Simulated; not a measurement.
InAs, 4 atoms in the cell. The structure is hexagonal, space group P6_3mc (No. 186). The conventional cell has a = 4.311 Å, b = 4.311 Å, c = 7.089 Å, α = 90.00°, β = 90.00°, γ = 120.00°. In (site symmetry 3m) has 4 As at 2.64 to 2.65 Å as nearest neighbours. Around As (site symmetry 3m) lie 4 In at 2.64 to 2.65 Å. Measurements of this composition are mostly on another form, of space group No. 216.

- Program: an electronic-structure code
- Task: band structure
- Functional: r2SCANh
- Potentials or basis: built-in PAW
- Cutoff: 500 eV (not typed: the program's choice for these potentials)
- k mesh: 4 × 4 × 2
- Occupations: fermi-dirac, width 0.05 eV
- Spin: no spin polarisation
- Path: [["G", "M", "K", "G", "A", "L", "H", "A"], ["L", "M"], ["K", "H"]]
- Points for each segment of the path: 4

Potentials or basis: built-in PAW.

Command:

```sh
$ dft run input.yaml --threads 2 --pin off --max-ram 5632MiB --backend cpu --events-out ev --progress --plain --runs-dir out
```

Hardware: 2 threads of Intel(R) Xeon(R) Processor @ 2.50GHz (Skylake/Cascade Lake) (shared host).

Task: How long does it take, and how much memory?

Result: Wall time 20 min on 2 threads of Intel(R) Xeon(R) Processor @ 2.50GHz (Skylake/Cascade Lake), on a shared host, peak memory 1.7 GiB. Counts: scf iterations 17, plane waves 2875, k points 8, bands 38.
